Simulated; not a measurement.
InPd: the effect of functional

InPd:

```
In Pd
1.0
     3.22766    0.00000    0.00000
     0.00000    3.22766    0.00000
     0.00000    0.00000    3.22766
In Pd
1 1
Direct
  0.00000 0.00000 0.00000
  0.50000 0.50000 0.50000
```

The cell comes from a database or a generator and needn't be the stable form of this composition.

The cell isn't the ideal one: volume scaled by 0.96.

Alike in all runs:

- Program: an electronic-structure code
- Task: single point
- Potentials or basis: all-electron LAPW, scalar-relativistic
- Basis error allowed: 0.001 eV/atom
- k mesh: 8 × 8 × 8
- Occupations: fermi-dirac, width 0.05 eV
- Spin: no spin polarisation

**Question.** One run gave: pressure 2.6 GPa. Which functional did it use?
A. r2SCAN
B. PBEsol
C. LDA

**Answer.** B.

| functional | cutoff | pressure (GPa) |
| --- | --- | --- |
| LDA | 258 eV (chosen from the basis error) | -1.8 |
| PBEsol | 259 eV (chosen from the basis error) | 2.6 |
| r2SCAN | 258 eV (chosen from the basis error) | 5.4 |

Wall times with 2 atoms in the input: LDA single point, 20 s; PBEsol single point, 20 s; r2SCAN single point, 26 s. They ran on one thread of Arm Neoverse N1. This isn't a like-for-like benchmark. The hosts were shared with other jobs. The program was a development build.
